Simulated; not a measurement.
# Sn (Immm): further runs

One crystal, Sn, is run at these levels: PBEsol+D3(BJ), r2SCAN; tasks: atomic charges, single point.

Everything below comes from runs of the program. Logs are shortened: lines on timing, memory, paths and dates and some standing lists are left out, and cuts for length are marked.

### 1 The undisturbed crystal

Symmetry: Immm, No. 71, orthorhombic system. The conventional cell has a = 3.453 Å, b = 3.551 Å, c = 4.677 Å, α = 90.00°, β = 90.00°, γ = 90.00°. Sn (site symmetry mmm) has 12 Sn at 3.41 to 3.55 Å as nearest neighbours.

This isn't the form of Sn at room conditions, which is tetragonal (white tin).

### 2 Atomic charges, PBEsol+D3(BJ) (volume scaled by 1.25)

input.yaml reads:

```yaml
crystal:
  lattice: { a: 3.71971552, b: 3.82530005, c: 5.03780512, alpha: 90.0, beta: 90.0, gamma: 90.0 }
  space_group: 71
  setting: { hermann_mauguin: Immm }
  reduce_to_primitive: true
  atoms:
    - { symbol: Sn, wyckoff: "2a", position: [0.0, 0.0, 0.0] }
hamiltonian:
  xc: pbesol
  pseudopotentials: { kind: paw }
  dispersion: d3bj
kpoints:
  mp_grid: { grid: [11, 11, 11] }
scf:
  occupations: { method: tetrahedron }
output:
  forces: true
  stress: true
  bader: true
  populations: true
  write_density: true
  write_potential: true
  elf: true
  volumetric_format: npy
```

Potentials or basis: built-in PAW.

Started as:

```
$ dft run input.yaml --threads 1 --pin off --max-ram 2560MiB --backend cpu --events-out ev --progress --plain --runs-dir out
```

Standard output:

```text
Warning: output.forces, output.stress, relax.cell or npt_langevin: where a Kohn–Sham band that disperses or a degenerate level is filled in part under the method tetrahedron, the forces or the stress that this run publishes need not agree with its energy (scf.occupations.method in the input reference, under Limitations); prefer a smearing scheme for the forces or the stress
Warning: RAYON_NUM_THREADS=1 ignored (pool sized by the plan → 1); use --threads N
crystal.space_group: 71 is read as Immm: the typed cell holds Sn2 (Sn 2a). Least distances (Å): Sn–Sn 3.669
Engine: dft, x86_64-unknown-linux-gnu
Pseudopotentials: kind: paw
Pseudopotential: Sn, paw, valence charge 14, recommended cutoff 420 eV (normal), Sn.paw
Functional definition: PBEsol
  exchange = pbesol_x
  correlation = pbesol_c
Crystal: 1 atoms, lattice volume = 35.842 Å³
Basis set: ecut = 420 eV, 689 PW (Γ), exchange–correlation on 50×50×50 points (8 copies of the dense FFT grid, shifted against one another)
Bands: 11, of which v1, the nominal top of the filled ones, is band 7 counted from 1 (6 counted from 0)
Symmetry: 8 space group operations
Space group: Immm (ITA 71), of the structure as read, at distance tolerance 3.3e-5 Å
k-points: 216 of 1331
Non-local potential: Sn, projectors of the file, l = 0: 2, l = 1: 2, l = 2: 2, l = 3: 2
PAW form: soft (Blöchl's): semilocal exchange-correlation on the pseudo side does not see the compensation charge
PAW frozen core: Sn, regenerated for the run's functional, and the local potential with it (the file was generated under x = pbe(κ = 0.804, μ = 0.2195149727645171), c = pbe(β = 0.06672455060314922))
PAW one-centre angular grid: Sn, 590 points (default); XC on 64 Gauss nodes
Initial density: superposition of atomic densities (neutral atoms: chi_scale 0, normalization atom), corrected by the library's trained network
Initial wavefunctions: pseudopotential atomic-orbital guess
Functional: x = pbesol(κ = 0.804, μ = 0.12345679012345678), c = pbesol(β = 0.046)
SCF iter   1: F=—  HF=-5949.853412 eV  |F-HF|=—  |Δ(HF+E_count)|=         —  Δρ=2.35e-3  dr2=9.12e-4  ethr=1.77e-3  ⟨swp⟩=5.6  Hψ=14370  notcnv=0
preconditioner: auto → none  [metal: no gap  n_scr=8 (ndim 8)  ℏωp=23.2 eV  f_vac=0.000  sad-step TF]
SCF iter   2: F=—  HF=-5949.852505 eV  |F-HF|=—  |Δ(HF+E_count)|=   9.07e-4  Δρ=1.34e-3  dr2=3.12e-4  ethr=6.52e-6  ⟨swp⟩=2.3  Hψ=5453  notcnv=0  defer=18
SCF iter   3: F=—  HF=-5949.852495 eV  |F-HF|=—  |Δ(HF+E_count)|=   9.76e-6  Δρ=4.08e-4  dr2=5.69e-5  ethr=2.23e-6  ⟨swp⟩=2.9  Hψ=5116  notcnv=0  defer=18
SCF iter   4: F=—  HF=-5949.852468 eV  |F-HF|=—  |Δ(HF+E_count)|=   2.68e-5  Δρ=1.67e-4  dr2=1.11e-5  ethr=4.07e-7  ⟨swp⟩=2.1  Hψ=4370  notcnv=0  defer=18
SCF iter   5: F=-5949.852469 eV  HF=-5949.852469 eV  |F-HF|=8.92e-8  |Δ(HF+E_count)|=   4.41e-7  Δρ=1.43e-5  dr2=8.74e-8  ethr=7.14e-10  ⟨swp⟩=7.5  Hψ=16265  notcnv=0
WARN: dispersion: an atom stands within reach of a switch of its C6 between two reference coordination numbers of its element: through that C6 alone, e_disp changes by 0.025 eV or more while the distances to its neighbours run over a stretch of 0.05 Å that contains this geometry (sites counted from 0 in the run's list of atoms or, in a supercell that it derives, in that cell's: here a list of 1) — site 0 (Sn): coordination number 2.292 (about 1.93 to 2.65 with every neighbour 0.05 Å farther or nearer), switch near 2.438 between the references 1.950 (weight 0.76) and 2.926 (weight 0.24), e_disp changing by some 0.05 eV. This is how the published method behaves, and the energy and the forces stay consistent. Where you compare this geometry's total energy with another's, compare their components.e_disp too, and, where the geometries are yours to choose, keep both on one side of the switch, which a site's coordination number tells: a relaxation that ends in reach of it can search the other side under relax.adjacent_minimum: search, except where no move that the cell, the constraints and the symmetry allow carries the atom there
SCF 1 converged in 5 iterations: F = -5949.852469 eV  dr2 = 8.74e-8
SCF converged after 5 iterations
Stability not checked: this state was not tested for a lower state beside it, because cold or Methfessel-Paxton smearing, or corrected tetrahedra, fill the levels in a way that the test cannot read (fill_not_monotonic; see scf.lower_state_search)
Free energy (F): -5949.852469 eV
Harris-Foulkes:  -5949.852469 eV  (|F-HF|=8.92e-8)
Internal energy: -5949.852469 eV  (E = F + TS)
E sigma→0 (E₀):  -5949.852469 eV
Fermi energy:    7.190261 eV
--- Per-component energies (eV) ---
  E_band       = -130.294412
  E_kinetic    = 183.317442
  E_local      = -1013.461732  (includes V_loc(G=0)·N_el)
  E_nonlocal   = -31.258639
  E_hartree    = 588.397443
  E_xc         = -378.162082
  E_vxc        = -95.194248  (∫ρ·V_xc dr)
  E_paw        = -4062.480200  (= ΣΔE_a)
  E_vpaw       = -350.506028  (= ΣTr[D̂ρ^β])
  E_aug_tail   = -0.000000  (compensation charges beyond the density's cutoff)
  E_ewald      = -1236.072497
  E_disp       = -0.417043  (pairwise vdW)
  E_core_change = 0.284840  (= ΣΔE_core)
  E_smearing   = -0.000000  (= −TS)
  E_closure    = 0.000000  (closes the sum)
  Σ components = -5949.852469   (vs F -5949.852469, Δ=0.00e0)
--- Forces (eV/Å), atoms counted from 1 ---
  atom   1  Sn     0.00000000     0.00000000    -0.00000000
  max |Σ_I F_I| component: 2.47e-32 eV/Å
--- Stress (GPa, compression-positive) ---
       -4.986476      -0.000000       0.000000
       -0.000000      -5.614419       0.000000
        0.000000       0.000000      -4.753658
  P = ⅓ Tr σ = -5.1182 GPa (-51.182 kbar)
--- Band table (eV; the first three rows and the last of 216) ---
  k-point 0: bands = ["-14.2949", "-14.2864", "-14.2774", "-14.2654", "-14.2479", "-2.2612", "12.5987", "12.7320", "12.9886", "17.1083", "17.2978"]
  k-point 1: bands = ["-14.2945", "-14.2828", "-14.2732", "-14.2663", "-14.2473", "-2.0919", "11.9138", "12.1370", "12.3397", "15.8453", "17.7185"]
  k-point 2: bands = ["-14.2995", "-14.2707", "-14.2670", "-14.2618", "-14.2440", "-1.5871", "10.3175", "11.0426", "11.2701", "14.6167", "15.5560"]
  k-point 215: bands = ["-14.3103", "-14.2904", "-14.2305", "-14.2156", "-14.2147", "2.2483", "4.9233", "8.0214", "8.3416", "11.6461", "13.2118"]
--- Löwdin populations: 1 site ---
  site symbol       q [e]
     0     Sn     13.9753
  spilling = 0.001767 (of n_electrons = 14.000000)
--- Bader charges: 1 site ---
  site symbol  charge [e]  shift [e]
     0     Sn      0.0000     0.0000
  estimated error of the sums over rays = 3.4e-7 e
```

It took 7.5 s on 1 thread of Intel Xeon Platinum 8488C (Sapphire Rapids), shared host; peak memory 0.43 GiB.

Results:

```yaml
Free_energy: -5949.8525 eV
Pressure: -5.1 GPa
Band_gap_on_the_k_mesh: none (metal or under the smearing width)
```

Levels at points of the mesh, in eV from the Fermi level:
```csv
k point,band 3,band 4,band 5,band 6,band 7,band 8,band 9,band 10,band 11
"(0.00, 0.00, 0.00)",-21.47,-21.46,-21.44,-9.45,5.41,5.54,5.80,9.92,10.11
```

Caveat: pairwise dispersion overbinds metals, which lowers pressure and volume; the PAW data sets come from PBE, with cores solved anew for the run's functional, which leaves a small shift of forces and pressure; with tetrahedron occupations forces and stress needn't match the slope of the energy.

### 3 Single point, r2SCAN, spin-orbit coupling, no magnetisation (cell strained at random at fixed volume)

input.yaml reads:

```yaml
crystal:
  lattice:
    - [-1.792713, 1.748198, 2.322869]
    - [1.705718, -1.768664, 2.274175]
    - [1.818104, 1.793354, -2.338409]
  atoms:
    - { symbol: Sn, position: [0.008792, 0.005357, 0.014575] }
hamiltonian:
  xc: r2scan
  pseudopotentials: { kind: paw_fr }
magnetization:
  noncollinear: true
  spin_orbit: true
kpoints:
  mp_grid: { grid: [11, 11, 11] }
scf:
  occupations: { method: gaussian, width: 0.05 }
output:
  forces: true
  stress: true
  eigenvalues: true
```

Potentials or basis: built-in PAW.

Started as:

```
$ dft run input.yaml --threads 1 --pin off --max-ram 2560MiB --backend cpu --events-out ev --progress --plain --runs-dir out
```

Run time: 91 s. Hardware: 1 thread of Intel Xeon Platinum 8488C (Sapphire Rapids), shared host; peak memory 1.1 GiB.

The run converged. Its results:

| Property | Result |
| --- | --- |
| Free energy | -6028.1800 eV |
| Pressure | -2.2 GPa |
| Band gap on the k mesh | none (metal or under the smearing width) |

Stress tensor (GPa, compression positive):
```
-2.32 -0.14  0.46
-0.14 -2.71  0.19
 0.46  0.19 -1.68
```

Levels at points of the mesh, in eV from the Fermi level:
```tsv
k point	band 11	band 12	band 13	band 14	band 15	band 16	band 17	band 18
(0.00, 0.00, 0.00)	-11.34	-11.34	6.84	6.84	7.83	7.83	8.33	8.33
```

Caveat: the PAW data sets come from PBE, with cores solved anew for the run's functional, which leaves a small shift of forces and pressure.
